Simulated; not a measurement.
# CsH (Fm-3m): reference runs

How does CsH come out in PBEsol? The cell is run as given and disturbed.

Everything below comes from runs of the program. Logs are shortened: lines on timing, memory, paths and dates and some standing lists are left out, and cuts for length are marked.

## Step 1: Starting point

The structure is cubic, space group Fm-3m (No. 225). Conventional cell: a = 6.376 Å, b = 6.376 Å, c = 6.376 Å, α = 90.00°, β = 90.00°, γ = 90.00°. Around Cs (site symmetry m-3m) lie 6 H at 3.19 Å. Around H (site symmetry m-3m) lie 6 Cs at 3.19 Å.

## Step 2: Single point, PBEsol

input.yaml reads:

```yaml
crystal:
  lattice:
    - [0.0, 3.188, 3.188]
    - [3.188, 0.0, 3.188]
    - [3.188, 3.188, 0.0]
  atoms:
    - { symbol: Cs, position: [0.0, 0.0, 0.0] }
    - { symbol: H, position: [0.5, 0.5, 0.5] }
kpoints:
  mp_grid: { grid: [7, 7, 7] }
scf:
  occupations: { method: fermi_dirac, width: 0.05 }
hamiltonian:
  xc: pbesol
  pseudopotentials: { kind: all_electron, lapw: { basis_error: 0.001 } }
output:
  forces: true
  stress: true
  eigenvalues: true
  populations: true
```

Potentials or basis: all-electron LAPW, scalar-relativistic.

Run with:

```
$ dft run input.yaml --threads 1 --pin off --max-ram 3072MiB --backend cpu --events-out ev --progress --plain --runs-dir out
```

The log of the run:

```text
Warning: RAYON_NUM_THREADS=1 ignored (pool sized by the plan → 1); use --threads N
Cs: projections on atomic orbitals take those of the free atom 1s2 2s2 2p6 3s2 3p6 3d10 4s2 4p6 4d10 5s2 5p6 6s1, of charge +0.00 (hamiltonian.pseudopotentials.projection_atoms)
H: projections on atomic orbitals take those of the free atom 1s1, of charge +0.00 (hamiltonian.pseudopotentials.projection_atoms)
LAPW: plane waves up to 5.095 Å⁻¹, error target 1.0e-3 eV per atom; small_component_spin mean_spin; H in spheres of 1.273 Å, 1 of its electrons in bands, Dirac shells []; Cs in spheres of 1.915 Å, 25 of its electrons in bands, Dirac shells [] (how accurate: hamiltonian.pseudopotentials.lapw.basis_error, Limitations)
Engine: dft, aarch64-unknown-linux-gnu
Pseudopotentials: kind: all_electron
Pseudopotential: Cs, LAPW, valence charge 25, lapw/all_electron/scalar/gaussian/Cs, Koelling and Harmon's equation, gaussian nucleus
Pseudopotential: H, LAPW, valence charge 1, lapw/all_electron/scalar/gaussian/H, Koelling and Harmon's equation, gaussian nucleus
Functional definition: PBEsol
  exchange = pbesol_x
  correlation = pbesol_c
Crystal: 2 atoms, lattice volume = 64.801 Å³
Basis set: ecut = 98.89215631671655 eV, 137 PW (Γ), exchange–correlation at level 2
Bands: 17, of which v1, the nominal top of the filled ones, is band 13 counted from 1 (12 counted from 0)
Symmetry: 48 space group operations
Space group: Fm-3m (ITA 225), of the structure as read, at distance tolerance 4.0e-5 Å
k-points: 20 of 343
Non-local potential: Cs, projectors of the file, none
Non-local potential: H, projectors of the file, none
Initial density: superposition of atomic densities (chi_scale 0.1, normalization cell, long waves kept (reshape's long-wave potential 0.00 eV rms))
Initial wavefunctions: plane waves of lowest kinetic energy (no species holds an atomic orbital)
Functional: x = pbesol(κ = 0.804, μ = 0.12345679012345678), c = pbesol(β = 0.046)
iter 1 solved again at ethr=3.98e-3 eV; its pass at ethr=1.00e-1 eV (dr2=1.04e0 eV) is discarded
SCF iter   1: F=—  HF=-211817.388157 eV  |F-HF|=—  |Δ(HF+E_count)|=         —  Δρ=2.56e-2  dr2=1.03e0  ethr=3.98e-3  ⟨swp⟩=2.0  Hψ=2131  notcnv=0
preconditioner: auto → none  [insulator: Δε(μ)=3.958 eV  Ē_g=11.202 eV  σ=0.050 eV  W_gap=1.00  n_scr=14 (ndim 8)  ℏωp=13.0 eV  f_vac=0.000  D(μ)=0.00/eV (n_scr^D=0)  ε∞_Penn≈2.4]
iter 2 solved again at ethr=1.91e-4 eV; its pass at ethr=3.98e-3 eV (dr2=4.98e-2 eV) is discarded
SCF iter   2: F=—  HF=-211816.598910 eV  |F-HF|=—  |Δ(HF+E_count)|=   7.89e-1  Δρ=5.49e-3  dr2=4.98e-2  ethr=1.91e-4  ⟨swp⟩=2.0  Hψ=1814  notcnv=0
SCF iter   3: F=—  HF=-211816.602818 eV  |F-HF|=—  |Δ(HF+E_count)|=         —  Δρ=1.67e-3  dr2=4.21e-3  ethr=1.91e-4  ⟨swp⟩=2.0  Hψ=1180  notcnv=0
the basis was enlarged: its passes take 301.3 KiB over the memory plan, 1 of 1 planned eigensolver slots
SCF iter   4: F=—  HF=-211816.607813 eV  |F-HF|=—  |Δ(HF+E_count)|=   4.99e-3  Δρ=3.69e-4  dr2=2.01e-4  ethr=1.62e-5  ⟨swp⟩=2.9  Hψ=1201  notcnv=0
SCF iter   5: F=—  HF=-211816.608066 eV  |F-HF|=—  |Δ(HF+E_count)|=   2.53e-4  Δρ=5.56e-5  dr2=4.26e-6  ethr=7.72e-7  ⟨swp⟩=3.0  Hψ=1146  notcnv=0
SCF iter   6: F=-211816.608069 eV  HF=-211816.608069 eV  |F-HF|=2.33e-7  |Δ(HF+E_count)|=   3.02e-6  Δρ=7.84e-6  dr2=7.60e-8  ethr=1.64e-8  ⟨swp⟩=3.0  Hψ=1161  notcnv=0
SCF 1 converged in 6 iterations: F = -211816.608069 eV  dr2 = 7.60e-8
SCF converged after 6 iterations
Free energy (F): -211816.608069 eV
Harris-Foulkes:  -211816.608069 eV  (|F-HF|=2.33e-7)
Internal energy: -211816.608069 eV  (E = F + TS)
E sigma→0 (E₀):  -211816.608069 eV
Fermi energy:    6.262193 eV
--- Per-component energies (eV) ---
  E_band       = -1576.780230
  E_kinetic    = 225157.740649
  E_xc         = -5164.308551
  E_electrostatic = -431810.040167  (all electrons and nuclei)
  E_smearing   = -0.000000  (= −TS)
  E_closure    = 0.000000  (closes the sum)
  E_atoms      = -211811.923902  (free atoms, spherical and without spin; not in F)
  Σ components = -211816.608069   (vs F -211816.608069, Δ=0.00e0)
  Basis errors (estimates in eV, not in F): energy 3.3e-4 per atom: plane waves 3.0e-4 (2.3e-4 summed), levels above the bands 8.0e-48, relativity 8.5e-9, radial functions 2.9e-5, core shells 4.9e-7; eigenvalues (radial functions only) 9.4e-5; not estimated: angular momenta, meshes, grids; target (lapw.basis_error) 1.0e-3; muffin-tin radii H 1.273 Å, Cs 1.915 Å
--- Forces (eV/Å), atoms counted from 1 ---
  atom   1  Cs    -0.00000000     0.00000000     0.00000000
  atom   2  H      0.00000000    -0.00000000     0.00000000
  max |Σ_I F_I| component: 3.20e-31 eV/Å
--- Stress (GPa, compression-positive) ---
       -0.523321       0.000000      -0.000000
        0.000000      -0.523321      -0.000000
       -0.000000      -0.000000      -0.523321
  P = ⅓ Tr σ = -0.5233 GPa (-5.233 kbar)
--- Band table (eV; the first three rows and the last of 20) ---
  k-point 0: bands = ["-149.8953", "-149.8953", "-149.8953", "-63.5608", "-63.5608", "-63.5608", "-63.5566", "-63.5566", "-16.2820", "-2.7195", "-2.7195", "-2.7195", "3.3855", "10.3016", "10.3016", "10.3016", "10.9747"]
  k-point 1: bands = ["-149.8953", "-149.8953", "-149.8953", "-63.5608", "-63.5608", "-63.5608", "-63.5566", "-63.5566", "-16.2675", "-2.9017", "-2.7376", "-2.7376", "3.6976", "9.6284", "10.4273", "10.4273", "10.7653"]
  k-point 2: bands = ["-149.8953", "-149.8953", "-149.8953", "-63.5608", "-63.5608", "-63.5608", "-63.5566", "-63.5566", "-16.2345", "-3.2687", "-2.7777", "-2.7777", "4.4025", "8.3733", "10.2209", "10.2209", "11.0701"]
  k-point 19: bands = ["-149.8953", "-149.8953", "-149.8953", "-63.5608", "-63.5608", "-63.5608", "-63.5566", "-63.5566", "-16.1806", "-3.2591", "-3.2337", "-2.9792", "4.4649", "8.8093", "9.4920", "10.5406", "12.7520"]
--- Löwdin populations: 2 sites ---
  site symbol       q [e]
     0     Cs     54.3061
     1      H      1.6153
  spilling = 0.001404 (of n_electrons = 56.000000)
```

Wall time 2.9 s (1 thread of Arm Neoverse V1, shared host); peak memory 0.21 GiB.

What came out:

- Free energy: -211816.6081 eV
- Pressure: -0.5 GPa
- Band gap on the k mesh: 2.41 eV, direct
- Loewdin charges: Cs +0.69; H -0.62 e

Levels at points of the mesh, in eV from the valence-band top:
| k point | band 10 | band 11 | band 12 | band 13 | band 14 | band 15 | band 16 | band 17 |
| --- | --- | --- | --- | --- | --- | --- | --- | --- |
| (0.00, 0.00, 0.00) | -7.77 | -7.77 | -7.77 | -1.66 | 5.25 | 5.25 | 5.25 | 5.93 |

Caveat: spin-orbit coupling is left out, which moves the levels of the heavy elements; an odd mesh through Γ misses points on the zone boundary, where band edges often lie.

## Step 3: Single point, PBEsol (atoms moved at random, drawn with an rms of 0.05 Å)

input.yaml: that of step 2 with these lines changed.

```diff
@@ -6,4 +6,4 @@
   atoms:
-    - { symbol: Cs, position: [0.0, 0.0, 0.0] }
-    - { symbol: H, position: [0.5, 0.5, 0.5] }
+    - { symbol: Cs, position: [0.002085, 0.009625, 0.002207] }
+    - { symbol: H, position: [0.502404, 0.492443, 0.50701] }
 kpoints:
```

Potentials or basis: all-electron LAPW, scalar-relativistic.

Run with:

```
$ dft run input.yaml --threads 1 --pin off --max-ram 3072MiB --backend cpu --events-out ev --progress --plain --runs-dir out
```

Wall time 26 s (1 thread of Arm Neoverse V1, shared host); peak memory 0.3 GiB.

It converged, with:

- Free energy: -211816.6069 eV
- Pressure: -0.5 GPa
- Largest force: 0.032 eV/Å
- Band gap on the k mesh: 2.41 eV, direct
- Loewdin charges: Cs +0.69; H -0.62 e

Forces in eV/Å, atoms in the order of the input:
```
Cs  -0.019  0.008 -0.025
H    0.019 -0.008  0.025
```

Levels at points of the mesh, in eV from the valence-band top:
```csv
k point,band 11,band 12,band 13,band 14,band 15,band 16
"(0.00, 0.00, 0.00)",-7.77,-7.77,-1.66,5.25,5.25,5.25
```

Caveat: spin-orbit coupling is left out, which moves the levels of the heavy elements; an odd mesh through Γ misses points on the zone boundary, where band edges often lie.
